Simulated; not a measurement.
InGaAs₂ (P-4m2) from a database of computed structures, relaxed with r2SCAN. Space group P-4m2 (No. 115), tetragonal; conventional cell a = 4.156 Å, c = 5.914 Å, 25.54 Å³ an atom. In has 4 As at 2.62 Å; Ga has 4 As at 2.48 Å; As has 2 Ga at 2.48 Å and 2 In at 2.62 Å.

The questions ask for values computed with an electronic-structure code on this geometry. The values are computed, non-magnetic, and not measurements.

Given (6×6×4 mesh): PBE gives a gap of zero: filled and empty bands touch at Γ.

Q: How does the gap change from PBE to PBE+SOC (6×6×4)?

A: The PBE+SOC gap is direct at Γ: 0.09 eV.

Q: How does the gap change from PBE to r2SCAN (6×6×4)?

A: The r2SCAN gap is direct at Γ: 0.30 eV.

Q: How does the gap change from PBE to HSE06 (4×4×4)?

A: With HSE06 the gap is 0.66 eV and direct, at Γ.

Q: What do these levels agree on?

A: The levels disagree on the kind of gap: direct with PBE+SOC, r2SCAN, HSE06; zero gap with LDA, PBE.

Only the levels marked +SOC include spin-orbit coupling.

Gaps or overlaps of about a tenth of an eV are at the limit of these meshes: between the points read a gap can be smaller or closed.

The meshes of the hybrids are coarse, so their gaps aren't converged to the digits shown.

Set aside, since their points miss a band edge that the other levels read or their mesh is too coarse: HSE06+SOC. Gaps under 0.1 eV (PBE+SOC) can't be told from a closed one: the bands may be in normal order or already inverted, which a gap's size doesn't show.

Run times: 7 timed runs behind this (inputs of 4 atoms) needed 6.3 s to 2.2 min of wall time each (median 18 s), on 2 threads of Arm Neoverse V1. Of these: LDA single point, 6.3 s; PBE band structure, 12 s; r2SCAN single point, 15 s; PBE relaxation, 18 s; r2SCAN relaxation, 53 s; HSE06 single point, 2.2 min. Each time covers all that its run computed. The hosts were shared with other jobs. The program was a development build.
